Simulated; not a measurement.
## Zone-centre phonons of CsI at 30 GPa: input and output

These are results of DFT LDA, scalar-relativistic, plane waves, PAW, not measurements.

It can be run as:
```bash
dft run input.yaml --threads 1 --pin off --backend cpu --events-out ev --progress --plain --runs-dir out  # memory cap (--max-ram) not shown
```

Input (bare energies are in eV):
```yaml
crystal:
  lattice:
    - [0.0, 3.1059593769, 3.1059593769]
    - [3.1059593769, 0.0, 3.1059593769]
    - [3.1059593769, 3.1059593769, 0.0]
  atoms:
    - { symbol: Cs, position: [0.0, 0.0, 0.0] }
    - { symbol: I, position: [0.5, 0.5, 0.5] }
basis:
  ecutwfc: 420
kpoints:
  mp_grid: { grid: [6, 6, 6] }
hamiltonian:
  xc: lda
scf:
  occupations: { method: fixed }
output:
  eigenvalues: true
phonons:
  method: dfpt
  dielectric: true
  rigid_motions: translations
  eigenvectors: true
```

Results section of the output:
```
--- Phonons (Γ-DFPT): 2 representative perturbations + reference, on 30 of 216 k-points (Σ response iterations 6) ---
  k mesh reduced under 8 symmetry operations, with k and −k counted as one. Each operation leaves every solved perturbation unchanged. A smaller set is not considered because the run solves the response ...
  ASR residual: 5.579e-4 → 0.000e0 eV/Å²; symmetrization residual: 1.053e-5 eV/Å²
  ASR residual per site (eV/Å²): 3.38e-5 5.58e-4
  Γ frequencies (cm⁻¹): 0.00 0.00 0.00 170.11 170.11 170.11
  ε∞ (high-frequency dielectric tensor):
        5.040444     0.000000    -0.000000
        0.000000     5.040444     0.000000
       -0.000000     0.000000     5.040444
  ε⁰ (static dielectric tensor: ions relaxed, cell fixed):
        5.783528     0.000000     0.000000
        0.000000     5.783528    -0.000000
        0.000000    -0.000000     5.783528
  ε⁰ − ε∞ (ionic part):
        0.743085     0.000000     0.000000
        0.000000     0.743085    -0.000000
        0.000000    -0.000000     0.743085
  softest optical mode at Γ: 170.11 cm⁻¹; the repairs (sum rule, projections) moved no ω² at Γ by more than (1.15 cm⁻¹)²
  Born effective charges Z* (e; rows j = field, columns β = displacement):
    site 0:
         1.30388   -0.00000    0.00000
         0.00000    1.30388   -0.00000
         0.00000   -0.00000    1.30388
    site 1:
        -1.30388    0.00000   -0.00000
        -0.00000   -1.30388    0.00000
        -0.00000    0.00000   -1.30388
  Z* charge neutrality: 3.766e-3 e pre-enforcement
  solved inside a basis spanned on kpoints, on 6×6×6 k-points, its susceptibility summed on 10×10×10: ε∞ is read to err by 1.4e-2, Z* by 2.0e-2 e (field_mesh: kpoints solves on kpoints); Z* is corrected for ...
  optical modes at Γ without the LO–TO term, one row a degenerate level:
      ω (cm⁻¹) modes IR ((D/Å)²/amu)
        170.11      3             1.8126
  optical modes at Γ + LO–TO along q̂ = [1.0000, 0.0000, 0.0000]:
      ω (cm⁻¹) modes IR ((D/Å)²/amu)
        170.11      2             1.2084
        182.22      1             0.6042
  optical modes at Γ + LO–TO along q̂ = [0.0000, 1.0000, 0.0000]:
      ω (cm⁻¹) modes IR ((D/Å)²/amu)
        170.11      2             1.2084
        182.22      1             0.6042
  optical modes at Γ + LO–TO along q̂ = [0.0000, 0.0000, 1.0000]:
      ω (cm⁻¹) modes IR ((D/Å)²/amu)
        170.11      2             1.2084
        182.22      1             0.6042
```

Spin–orbit coupling is left out, which matters for heavy elements. Other phases may be more stable at this pressure.

This rock-salt form isn't the usual stable structure of the compound at low pressure.

Timing: the LDA phonon run behind this needed 42 s (wall time) on one thread (processor not recorded). The program was a development build.
